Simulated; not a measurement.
A run of the program is set up as follows.

The input input.yaml:

```yaml
crystal:
  lattice:
    - [3.5280658036, 0.0, 0.0]
    - [-1.7640329018, 3.0553946121, 0.0]
    - [0.0, 0.0, 5.7730268628]
  atoms:
    - { symbol: Se, position: [0.3333333333, 0.6666666667, 0.24714899] }
    - { symbol: Se, position: [0.6666666667, 0.3333333333, 0.75285101] }
    - { symbol: Cr, position: [0.0, 0.0, 0.0], spin: 3.0 }
hamiltonian:
  xc: pbe
  pseudopotentials: { kind: paw }
  dispersion: d4
magnetization:
  spin_polarized: true
kpoints:
  mp_grid: { grid: [9, 9, 5] }
scf:
  occupations: { method: fermi_dirac, width: 0.05 }
output:
  forces: true
  stress: true
  write_density: true
  write_potential: true
  elf: true
  volumetric_format: npy
relax:
  f_tol: 0.01
  max_steps: 40
  cell: { stress_tol: 0.05 }
```

Potentials or basis: built-in PAW.

Launch:

```bash
$ dft run input.yaml --threads 2 --pin off --max-ram 5632MiB --backend cpu --events-out ev --progress --plain --runs-dir out
```

What does it give for the relaxed cell?

a = 3.452 Å, b = 3.452 Å, c = 5.564 Å, α = 90.00°, β = 90.00°, γ = 120.00°.

What does it give for the relaxed volume?

19.14 Å³/atom.

Predict the band gap on the k mesh.

none (metal or under the smearing width).

Final structure:
```
Se Cr
1.0
     3.45185    0.00000    0.00000
    -1.72593    2.98939    0.00000
     0.00000    0.00000    5.56398
Se Cr
2 1
Direct
  0.33333 0.66667 0.26125
  0.66667 0.33333 0.73875
  0.00000 0.00000 0.00000
```

Caveat: a cell with one magnetic atom can't hold antiferromagnetic order, which such compounds often take. With open d or f shells a metallic result of PBE can be an artefact of self-interaction; +U or a hybrid may open a gap.

Timing: the PBE+D4 cell relaxation behind this (3 atoms in its input) needed 19 s (wall time) on 2 threads of Intel Xeon 6975P-C (Granite Rapids), with a peak memory of 0.49 GiB. The host was shared, and the program was a development build.
